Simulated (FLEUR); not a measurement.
## CeSb under changes of volume

One of the cells (32.753 Å³/atom); the others are scaled copies at fixed shape and fractional positions:

```
Ce Sb
1.0
     0.00000    3.19950    3.19950
     3.19950    0.00000    3.19950
     3.19950    3.19950    0.00000
Ce Sb
1 1
Direct
  0.00000 0.00000 0.00000
  0.50000 0.50000 0.50000
```

* Program: FLEUR MaX-R8.1 (later development tree)
* Functional: Wu-Cohen GGA
* Potentials or basis: all-electron
* Basis: FLAPW
* Kmax: 4.1 1/bohr
* k mesh: 7 × 7 × 7
* Occupations: fermi-dirac, width 0.05 eV
* Spin: collinear spin, ferromagnetic start
* Starting moments: [1.0, 0.0] μB

```csv
volume (Å³/atom),energy over the lowest point (meV/atom),moment (μB per cell)
30.787,0.00,0.75
31.443,1.91,0.78
32.753,29.90,0.84
34.063,?,?
34.718,83.67,0.91
```

**Question.** What does the run at 34.063 Å³/atom give?

**Answer.** Energy over the lowest point 62.74 meV/atom; moment 0.89 μB per cell.

The energies don't lie on one smooth curve, so no fit is given. The run at 31.443 Å³/atom lies farthest off, from a change of basis, grid or state.

Energies are extrapolated to zero smearing.

Caveats: the magnetic or orbital state may not be the lowest; without U or exact exchange the f levels are misplaced, which can close gaps and shift moments and volumes.

Run times: 5 timed runs behind this (inputs of 2 atoms) took 3.1 to 4.1 min of wall time each (median 3.2 min), on one thread of Arm Neoverse V1. Launch command: `inpgen -f crystal.txt -profile fastHighL; fleur_MPI`. The hosts were shared with other jobs, which can slow a run.
